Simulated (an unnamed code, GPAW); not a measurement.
# ClF with GLLB-SC from a Python script

These are simulated results from GPAW 26.7.0, not measurements. The cell began as a database structure and was relaxed with r2SCAN+rVV10 in plane waves (unnamed code). All runs are without spin polarisation.

It is monoclinic, P2_1/c (No. 14); conventional cell a = 6.145 Å, b = 3.766 Å, c = 6.324 Å, β = 104.6°, 17.70 Å³ an atom. Cl is surrounded by 1 F at 1.66 Å; F is surrounded by 1 Cl at 1.66 Å.

GLLB-SC is a model potential. Its fundamental gap is the Kohn-Sham gap plus a derivative discontinuity, which the script evaluates at the band edges among the listed k points. Its total energy isn't variational and serves nothing here.

run.py reads:

```python
import json
from ase import Atoms
from gpaw import GPAW, PW, FermiDirac

atoms = Atoms(['Cl', 'Cl', 'Cl', 'Cl', 'F', 'F', 'F', 'F'],
              cell=[[6.14499502, 0.0, 0.01215503], [0.0, 3.76644662, 0.0], [-1.60761992, 0.0, 6.11582778]],
              scaled_positions=[[0.163808621, 0.507057798, 0.292358788], [0.836191379, 0.007057798, 0.207641212], [0.836191379, 0.492942202, 0.707641212], [0.163808621, 0.992942202, 0.792358788], [0.382413135, 0.782688096, 0.350395885], [0.617586865, 0.282688096, 0.149604115], [0.617586865, 0.217311904, 0.649604115], [0.382413135, 0.717311904, 0.850395885]],
              pbc=True)
calc = GPAW(mode=PW(400), xc='GLLBSC', kpts={'size': (4, 4, 4), 'gamma': True},
            occupations=FermiDirac(0.02), maxiter=100, legacy_gpaw=True, txt='gpaw.txt')
atoms.calc = calc
res = {'energy': atoms.get_potential_energy(force_consistent=True)}
res['electrons'] = calc.get_number_of_electrons()
res['k'] = calc.get_ibz_k_points().tolist()
res['levels'] = [calc.get_eigenvalues(kpt=i).tolist() for i in range(len(res['k']))]
points = [[0.0, 0.0, 0.0], [0.0, 0.5, 0.0], [0.0, 0.5, 0.5], [0.0, 0.0, 0.5], [-0.5, 0.0, 0.5], [-0.5, 0.5, 0.5], [-0.5, 0.5, 0.0], [-0.5, 0.0, 0.0]]
bands = calc.fixed_density(kpts=points, symmetry='off', nbands=round(res['electrons']) // 2 + 6, convergence={'bands': -2}, txt='bands.txt')
res['points'] = [bands.get_eigenvalues(kpt=i).tolist() for i in range(len(points))]
homo, lumo = bands.get_homo_lumo()
potential = calc.hamiltonian.xc.response.calculate_discontinuity_potential(homo, lumo)
res['discontinuity'] = bands.hamiltonian.xc.response.calculate_discontinuity(potential)
json.dump(res, open('results.json', 'w'))
print('free energy (eV):', round(res['energy'], 5))
```

Command: `python run.py`.

The log gpaw.txt, trimmed of paths, versions and times, then the last line on the terminal. An iter line gives the energy in eV and the logarithms of the changes of orbitals (plane waves alone) and density (c: converged):

```
___ ___ ___ _ _ _
 |   |   |_  | | | |

 | | | | | . | | | |

 |__ |  _|___|_____|  26.7.0
 |___|_|

Input parameters:
  kpts: {gamma: True,
         size: (4, 4, 4)}
  maxiter: 100
  mode: {ecut: 400.0,
         name: pw}
  occupations: {fixmagmom: False,
                name: fermi-dirac,
                width: 0.02}
  xc: GLLBSC

System changes: positions, numbers, cell, pbc, initial_charges, initial_magmoms

Initialize ...

species:
  Cl:
    name:    Chlorine
    Z:       17.0
    valence: 7
    core:    10
    charge:  0.0  # [|e|]
    compensation charges:
      type: gauss
      rc: 0.25  # [Å]
      lmax: 2
    cutoffs:
      filter: 1.40  # [Å]
      core: 1.49  # [Å]
    projectors
    | kind |    occ | energy [eV] | rcut [Å] |

    |------|--------|-------------|----------|

    |   3s |  2.000 |     -24.525 |    0.794 |

    |   3p |  5.000 |     -12.463 |    0.794 |

    |    s |        |       2.686 |    0.794 |

    |    p |        |      14.748 |    0.794 |

    |    d |        |       0.000 |    0.794 |

    Using partial waves for Cl as LCAO basis

  F:
    name:    Fluorine
    Z:       9.0
    valence: 7
    core:    2
    charge:  0.0  # [|e|]
    compensation charges:
      type: gauss
      rc: 0.20  # [Å]
      lmax: 2
    cutoffs:
      filter: 1.14  # [Å]
      core: 0.74  # [Å]
    projectors
    | kind |    occ | energy [eV] | rcut [Å] |

    |------|--------|-------------|----------|

    |   2s |  2.000 |     -36.122 |    0.635 |

    |   2p |  5.000 |     -16.598 |    0.635 |

    |    s |        |      -8.911 |    0.635 |

    |    p |        |      10.613 |    0.635 |

    |    d |        |       0.000 |    0.635 |

    Using partial waves for F as LCAO basis

Reference energy: -60964.775651  # eV

Spin-paired calculation

Convergence criteria:
 Maximum [total energy] change in last 3 cyles: 0.0005 eV / valence electron
 Maximum integral of absolute [dens]ity change: 0.0001 electrons / valence electron
 Maximum integral of absolute [eigenst]ate change: 4e-08 eV^2 / valence electron
 Maximum number of scf [iter]ations: 100
 (Square brackets indicate name in SCF output, whereas a 'c' in
 the SCF output indicates the quantity has converged.)

Symmetries present (total): 2

  ( 1  0  0)  (-1  0  0)
  ( 0  1  0)  ( 0 -1  0)
  ( 0  0  1)  ( 0  0 -1)

64 k-points: 4 x 4 x 4 Monkhorst-Pack grid + [1/8,1/8,1/8]
36 k-points in the irreducible part of the Brillouin zone
       k-points in crystal coordinates                weights
   0:     0.00000000    0.00000000    0.00000000          1/64
   1:     0.00000000    0.00000000    0.25000000          2/64
   2:     0.00000000    0.00000000    0.50000000          1/64
   3:     0.00000000    0.25000000   -0.25000000          2/64
   4:     0.00000000    0.25000000    0.00000000          2/64
   5:     0.00000000    0.25000000    0.25000000          2/64
   6:     0.00000000    0.25000000    0.50000000          2/64
   7:     0.00000000    0.50000000    0.00000000          1/64
   8:     0.00000000    0.50000000    0.25000000          2/64
   9:     0.00000000    0.50000000    0.50000000          1/64
          ...
  35:     0.50000000    0.50000000    0.50000000          1/64

Wave functions: Plane wave expansion
  Cutoff energy: 400.000 eV
  Number of coefficients (min, max): 2554, 2592
  Pulay-stress correction: 0.000000 eV/Ang^3 (de/decut=0.000000)
  Using FFTW library
  ScaLapack parameters: grid=1x1, blocksize=None
  Wavefunction extrapolation:
    Improved wavefunction reuse through dual PAW basis

Occupation numbers: Fermi-Dirac:
  width: 0.0200  # eV

Eigensolver
   Davidson(niter=2)

Densities:
  Coarse grid: 30*18*30 grid
  Fine grid: 60*36*60 grid
  Total Charge: 0.000000

Density mixing:
  Method: separate
  Backend: msr1
  Linear mixing parameter: 0.05
  old densities: 10
  Width of damping distribution: 1.1
  Damping of long wavelength oscillations: 20

Hamiltonian:
  XC and Coulomb potentials evaluated on a 60*36*60 grid
  Using the GLLBSC Exchange-Correlation functional
  External potential:
    NoExternalPotential

XC parameters: GLLBSC functional being used consists of
  -----------------------------------------------------------------------
  | Weight | Module     | Description                                   |

  -----------------------------------------------------------------------
  |  1.000 | SCREENING  | GGA_X_PBE_SOL with 2 nearest neighbor stencil |

  |  1.000 | RESPONSE   | eps=0.0500 eV                                 |

  |  1.000 | XC         | GGA_C_PBE_SOL with 2 nearest neighbor stencil |

  -----------------------------------------------------------------------

Total number of cores used: 1

Number of atoms: 8
Number of atomic orbitals: 32
Number of bands in calculation: 32
Number of valence electrons: 56
Bands to converge: occupied

... initialized

Initializing position-dependent things.

Density initialized from atomic densities
Creating initial wave functions:
  32 bands from LCAO basis set
Positions:
   0 Cl     0.536601    1.909806    1.790007    ( 0.0000,  0.0000,  0.0000)
   1 Cl     4.804584    0.026583    1.280062    ( 0.0000,  0.0000,  0.0000)
   2 Cl     4.000774    1.856640    4.337976    ( 0.0000,  0.0000,  0.0000)
   3 Cl    -0.267209    3.739864    4.847921    ( 0.0000,  0.0000,  0.0000)
   4 F      1.786623    2.947953    2.147609    ( 0.0000,  0.0000,  0.0000)
   5 F      3.554562    1.064730    0.922460    ( 0.0000,  0.0000,  0.0000)
   6 F      2.750752    0.818494    3.980374    ( 0.0000,  0.0000,  0.0000)
   7 F      0.982813    2.701717    5.205523    ( 0.0000,  0.0000,  0.0000)

Unit cell:
           periodic     x           y           z      points  spacing
  1. axis:    yes    6.144995    0.000000    0.012155    30     0.1982
  2. axis:    yes    0.000000    3.766447    0.000000    18     0.2092
  3. axis:    yes   -1.607620    0.000000    6.115828    30     0.2040

  Lengths:   6.145007   3.766447   6.323590
  Angles:   90.000000 104.614384  90.000000

Effective grid spacing dv^(1/3) = 0.2060

iter:   1   -19.136216
iter:   2   -20.379511   -0.99  -1.03
iter:   3   -16.170615   -1.43  -1.01
iter:   4   -12.370048   -1.42  -1.33
iter:   5   -12.996191   -2.31  -1.28
iter:   6   -12.946952   -2.10  -1.52
iter:   7   -13.405917   -2.74  -1.90
iter:   8   -13.462959   -3.13  -2.58
iter:   9   -13.479204   -4.24  -2.66
iter:  10   -13.429671   -4.71  -2.77
iter:  11   -13.426687   -5.25  -3.44
iter:  12   -13.423329c  -6.07  -3.86
iter:  13   -13.423746c  -7.08  -4.59c
iter:  14   -13.423511c  -7.54c -4.72c

Converged after 14 iterations.

Energy contributions relative to reference atoms: (reference = -60964.775651)

Kinetic:        +26.997011
Potential:      -17.412639
External:        +0.000000
XC:             -24.013585
Entropy (-ST):   +0.000000
Local:           +1.005702
SIC:             +0.000000
--------------------------
Free energy:    -13.423511
Extrapolated:   -13.423511

GLLBSC response reference energy: -2.34479 eV (from HOMO)

Showing only first 2 kpts
 Kpt  Band  Eigenvalues  Occupancy
  0    26     -2.61624    2.00000
  0    27     -2.34485    2.00000
  0    28      1.06840    0.00000
  0    29      1.18378    0.00000

  1    26     -2.58972    2.00000
  1    27     -2.38859    2.00000
  1    28      1.08525    0.00000
  1    29      1.14341    0.00000

Fermi level: -1.10302

Gap: 2.827 eV
Transition (v -> c):
  (s=0, k=0, n=27, [0.00, 0.00, 0.00]) -> (s=0, k=26, n=28, [0.50, 0.00, 0.00])
Direct/indirect transitions are different
Direct gap: 2.836 eV
Transition at: (s=0, k=26, n=27, [0.50, 0.00, 0.00])

free energy (eV): -13.42351
```

The gap in the log is over the mesh alone; results.json adds the listed points. GLLB-SC gives a gap of 4.02 eV (2.827 eV Kohn-Sham over the listed points plus 1.188 eV discontinuity). On the same cell, plane-wave PBE (unnamed code, 4×8×4 k points and the special points) gives a gap of 1.99 eV and r2SCAN a gap of 2.41 eV; on shared hosts these took about 15 and 36 core-seconds on the 8-atom cell. Semilocal gaps usually lie below measured ones.
